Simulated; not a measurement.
An 8-atom cell of SbI3 (R-3) from a materials database, relaxed with r2SCAN+rVV10. It is trigonal, R-3 (No. 148); a = 7.424 Å, c = 20.708 Å in the conventional setting, 41.18 Å³ an atom. Sb is surrounded by 6 I at 3.00–3.07 Å; I is surrounded by 2 Sb at 3.00–3.07 Å.

```cif
data_structure
_symmetry_space_group_name_H-M 'P 1'
_symmetry_Int_Tables_number 1
_cell_length_a 8.1252
_cell_length_b 8.1252
_cell_length_c 8.1252
_cell_angle_alpha 54.366
_cell_angle_beta 54.366
_cell_angle_gamma 54.366
_cell_volume 329.45
loop_
_atom_site_label
_atom_site_type_symbol
_atom_site_fract_x
_atom_site_fract_y
_atom_site_fract_z
_atom_site_occupancy
Sb1 Sb 0.83180 0.83180 0.83180 1
Sb2 Sb 0.16820 0.16820 0.16820 1
I1 I 0.25007 0.92495 0.58213 1
I2 I 0.92495 0.58213 0.25007 1
I3 I 0.58213 0.25007 0.92495 1
I4 I 0.74993 0.07505 0.41787 1
I5 I 0.07505 0.41787 0.74993 1
I6 I 0.41787 0.74993 0.07505 1
```

4 runs of the program on this cell differ in the functional (and in the settings that go with it). Levels are in eV from each run's valence top; v1 is the last filled band, c1 the first empty one.

Run A, mean stress +0.5 GPa (compression positive):

| point | v2 | v1 | c1 | c2 |
| --- | --- | --- | --- | --- |
| Γ | -0.66 | -0.25 | 2.72 | 2.82 |
| T | -0.67 | 0.00 | 2.63 | 2.95 |
| H₂ | -0.50 | -0.28 | 2.93 | 3.10 |

Run B, mean stress +0.4 GPa (compression positive):

| point | v2 | v1 | c1 | c2 |
| --- | --- | --- | --- | --- |
| Γ | -0.70 | -0.29 | 3.35 | 3.46 |
| T | -0.72 | -0.03 | 3.26 | 3.59 |
| H₂ | -0.53 | -0.30 | 3.53 | 3.71 |

Run C, mean stress -1.4 GPa (compression positive):

| point | v2 | v1 | c1 | c2 |
| --- | --- | --- | --- | --- |
| Γ | -0.57 | -0.19 | 2.06 | 2.22 |
| T | -0.54 | -0.04 | 1.96 | 2.35 |
| H₂ | -0.43 | -0.23 | 2.28 | 2.44 |

Run D, mean stress +0.7 GPa (compression positive):

| point | v2 | v1 | c1 | c2 |
| --- | --- | --- | --- | --- |
| Γ | -0.63 | -0.22 | 2.36 | 2.42 |
| T | -0.64 | -0.01 | 2.30 | 2.54 |
| H₂ | -0.46 | -0.26 | 2.56 | 2.72 |

Task: Match the runs to LDA, r2SCAN, HSE06, PBE0.

Result: A is HSE06, B is PBE0, C is LDA, D is r2SCAN. In order of the gap: LDA 1.95, r2SCAN 2.28, HSE06 2.62, PBE0 3.24 eV.

(Simulation; spin polarisation is off.)

Spin-orbit coupling is left out, which matters wherever the heavy atoms make up the band edges.

The program warns that its thresholds are loose for a hybrid's stress.

The meshes of the hybrids are coarse, so their gaps aren't converged to the digits shown.

Cost: 7 timed runs behind this (inputs of 8 atoms) needed 13 s to 2.9 min of wall time each (median 63 s), on 2 threads of AMD EPYC 7R13 (Zen 3), plus one NVIDIA H100 GPU for 2 of the runs. Among them: LDA single point, 13 s on 2 threads; PBE band structure, 23 s on 2 threads; r2SCAN single point, 24 s on 2 threads; HSE06 single point, 1.9 min on one NVIDIA H100 GPU, with 2 threads; PBE0 single point, 2.1 min on one NVIDIA H100 GPU, with 2 threads; r2SCAN+rVV10 relaxation, 2.9 min on 2 threads. Launch command of the longest: `dft run input.yaml --threads 2 --pin off --max-ram 29491MiB --backend cpu --events-out ev --progress --plain --runs-dir out`. This isn't a like-for-like benchmark. The hosts were shared, and the program was a development build.
